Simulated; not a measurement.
Input file:

```yaml
crystal:
  lattice:
    - [3.4166405621, 0.0, 0.0]
    - [-1.708320281, 2.9588975224, 0.0]
    - [0.0, 0.0, 5.7484602068]
  atoms:
    - { symbol: Ti, position: [0.3333333333, 0.6666666667, 0.9847888504] }
    - { symbol: Se, position: [0.6666666667, 0.3333333333, 0.2672110605] }
    - { symbol: S, position: [0.0, 0.0, 0.7480010791] }
basis:
  ecutwfc: 420
kpoints:
  mp_grid: { grid: [15, 15, 8] }
  band_path:
    path:
      - [[0.0, 0.0, 0.0], [0.5, 0.0, 0.0], [0.33333333, 0.33333333, 0.0], [0.0, 0.0, 0.0], [0.0, 0.0, 0.5], [0.5, 0.0, 0.5], [0.33333333, 0.33333333, 0.5], [0.0, 0.0, 0.5]]
      - [[0.5, 0.0, 0.5], [0.5, 0.0, 0.0]]
      - [[0.33333333, 0.33333333, 0.5], [0.33333333, 0.33333333, 0.0]]
    npoints: 14
hamiltonian:
  xc: pbesol
scf:
  occupations: { method: gaussian, width: 0.1 }
output:
  forces: true
  stress: true
  eigenvalues: true
  populations: true
  dos: { projected: true, de: 0.02, nscf_kmesh: { grid: [23, 23, 12] } }
  bader: true
```

It can be run as
```bash
dft run input.yaml --threads 1 --pin off --backend cpu --events-out ev --progress --plain --runs-dir out  # memory cap (--max-ram) not shown
```

Theory: DFT PBEsol, scalar-relativistic, plane waves, PAW.

Abridged output (iterations and final results):

```
SCF iter   1: F=—  HF=-8786.765668 eV  |F-HF|=—  |Δ(HF+E_count)|=         —  Δρ=5.40e-3  dr2=3.07e-2  ethr=1.77e-3  ⟨swp⟩=5.1  Hψ=17486  notcnv=0
SCF iter   2: F=—  HF=-8786.765190 eV  |F-HF|=—  |Δ(HF+E_count)|=   4.79e-4  Δρ=5.49e-3  dr2=3.70e-2  ethr=9.03e-5  ⟨swp⟩=2.1  Hψ=8276  notcnv=0  defer=1
SCF iter   3: F=—  HF=-8786.759406 eV  |F-HF|=—  |Δ(HF+E_count)|=   5.78e-3  Δρ=1.77e-3  dr2=4.30e-3  ethr=9.03e-5  ⟨swp⟩=2.0  Hψ=5787  notcnv=0  defer=1
SCF iter   4: F=—  HF=-8786.758887 eV  |F-HF|=—  |Δ(HF+E_count)|=   5.19e-4  Δρ=1.59e-4  dr2=3.60e-5  ethr=1.26e-5  ⟨swp⟩=2.0  Hψ=4656  notcnv=0  defer=1
SCF iter   5: F=—  HF=-8786.758903 eV  |F-HF|=—  |Δ(HF+E_count)|=   1.55e-5  Δρ=5.00e-5  dr2=2.17e-6  ethr=1.06e-7  ⟨swp⟩=2.0  Hψ=5363  notcnv=0  defer=1
SCF iter   6: F=-8786.758902 eV  HF=-8786.758902 eV  |F-HF|=1.95e-8  |Δ(HF+E_count)|=   6.81e-7  Δρ=1.04e-5  dr2=3.17e-8  ethr=2.94e-10  ⟨swp⟩=3.1  Hψ=17025  notcnv=0
the search or the solves at the SCF's close seem to have found levels that the self-consistency loop had missed (the run counts 1). By its estimate they hold under 1e-12 electrons; where the run keeps them, the occupations were computed again with them
SCF 1 converged in 6 iterations: F = -8786.758902 eV  dr2 = 3.17e-8
SCF converged after 6 iterations
Free energy (F): -8786.758902 eV
Harris-Foulkes:  -8786.758902 eV  (|F-HF|=1.95e-8)
Internal energy: -8786.754983 eV  (E = F + TS)
E sigma→0 (E₀):  -8786.756943 eV
Entropy (-TS):   -0.003919 eV (-1.306 meV/atom)
Fermi energy:    9.482909 eV
--- Per-component energies (eV) ---
  E_band       = -552.123860
  E_kinetic    = 498.061226
  E_local      = -3804.693025  (includes V_loc(G=0)·N_el)
  E_nonlocal   = -556.308476
  E_hartree    = 1787.714607
  E_xc         = -297.401316
  E_vxc        = -308.616697  (∫ρ·V_xc dr)
  E_paw        = -3473.481306  (= ΣΔE_a)
  E_vpaw       = 44.001993  (= ΣTr[D̂ρ^β])
  E_aug_tail   = -0.000473  (compensation charges beyond the density's cutoff)
  E_ewald      = -2941.856003
  E_core_change = 1.209784  (= ΣΔE_core)
  E_smearing   = -0.003919  (= −TS)
--- Forces (eV/Å), atoms counted from 1 ---
  atom   1  Ti     0.00000000     0.00000000     0.01803988
  atom   2  Se     0.00000000     0.00000000    -0.15747129
  atom   3  S      0.00000000     0.00000000     0.13940610
--- Stress (GPa, compression-positive) ---
       -0.748644       0.000000       0.000000
        0.000000      -0.748644       0.000000
        0.000000       0.000000      -0.310096
  P = ⅓ Tr σ = -0.6025 GPa (-6.025 kbar)
--- Band table (eV; the first three rows and the last of 192) ---
  k-point 0: bands = ["-47.7620", "-37.8154", "-37.8154", "-37.7938", "-37.7938", "-37.7832", "-24.1081", "-24.0781", "-24.0781", "-4.6607", "-2.9503", "3.7606", "6.8220", "6.8220", "9.4522", "9.9925", "9.9925", "10.0318", "10.0318", "10.3780", "12.9300"]
  k-point 1: bands = ["-47.7620", "-37.8154", "-37.8154", "-37.7938", "-37.7938", "-37.7831", "-24.1082", "-24.0781", "-24.0781", "-4.6153", "-3.0351", "3.9302", "6.8297", "6.8297", "9.0155", "9.9744", "9.9744", "10.0071", "10.0071", "10.5681", "12.9911"]
  k-point 2: bands = ["-47.7620", "-37.8154", "-37.8154", "-37.7938", "-37.7938", "-37.7832", "-24.1082", "-24.0781", "-24.0781", "-4.4847", "-3.2565", "4.4012", "6.8487", "6.8487", "8.1682", "9.8937", "9.8937", "9.9884", "9.9884", "10.7766", "13.1371"]
  k-point 191: bands = ["-47.7484", "-37.8138", "-37.8137", "-37.7945", "-37.7941", "-37.7817", "-24.1716", "-24.1671", "-24.0764", "-2.6823", "-2.5739", "4.8132", "4.9564", "5.5464", "6.1151", "7.2789", "7.3120", "10.7174", "10.8095", "10.8355", "12.9671"]
--- Löwdin populations: 3 sites ---
  site symbol q [e]
     0     Ti     11.3118
     1     Se     16.2296
     2      S      6.2997
  spilling = 0.004674 (of n_electrons = 34.000000)
--- Bader charges: 3 sites ---
  site symbol charge [e]  shift [e]
     0     Ti      1.6063     0.0004
     1     Se     -0.7103     0.0001
     2      S     -0.8960     0.0005
  estimated error of the sums over rays = 6.0e-4 e
```

The calculation finished and met its thresholds.

The cell holds layers, and where no dispersion correction was added their binding is poorly described.

Timing: the PBEsol single point behind this (3 atoms in its input) took 66 s on one thread (processor not recorded). The program was a development build.
